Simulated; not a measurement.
**Band structure of N**

```yaml
crystal:
  lattice:
    - [2.51947, 0.00000, 0.00000]
    - [-1.25974, 2.18193, 0.00000]
    - [0.00000, 0.00000, 2.44600]
  atoms:
    - { symbol: N, position: [0.66667, 0.33333, 0.25000] }
    - { symbol: N, position: [0.33333, 0.66667, 0.75000] }
```

Atoms are numbered in the order listed.

Structure from Materials Project entry mp-1061298 (possibly hypothetical), not relaxed further.

Computed with an electronic-structure code, DFT, r2SCAN, all-electron LAPW, scalar-relativistic.

Numerical set-up: a Γ-centred 16×16×15 k mesh, Fermi–Dirac smearing of 0.05 eV, basis error target 1 meV/atom, no spin polarisation.

Points in fractions of the reciprocal vectors of this cell: Γ (0, 0, 0), M (0.5, 0, 0), K (0.333, 0.333, 0), A (0, 0, 0.5), L (0.5, 0, 0.5), H (0.333, 0.333, 0.5). The path joins them by straight lines in the order Γ–M–K–Γ–A–L–H–A–L; legs that retrace an earlier one aren't tabulated. Energies are in eV from the Fermi level.

Question: List the levels at H between -5 and 2 eV.

Answer: -3.98 (×2).

Question: List the levels at A between -5 and 2 eV.

Answer: 0.59 (×4).

Question: List the levels at L between -5 and 2 eV.

Answer: -0.82 (×2).

Question: What is the band gap?

Answer: none: bands cross the Fermi level, a metal.

Run time: the run behind this (2 atoms in its input) took 14 s on one thread (processor not recorded). The command was `dft run input.yaml --threads 1 --pin off --max-ram 2048MiB --backend cpu --events-out ev --progress --plain --runs-dir out`. The program was a development build.
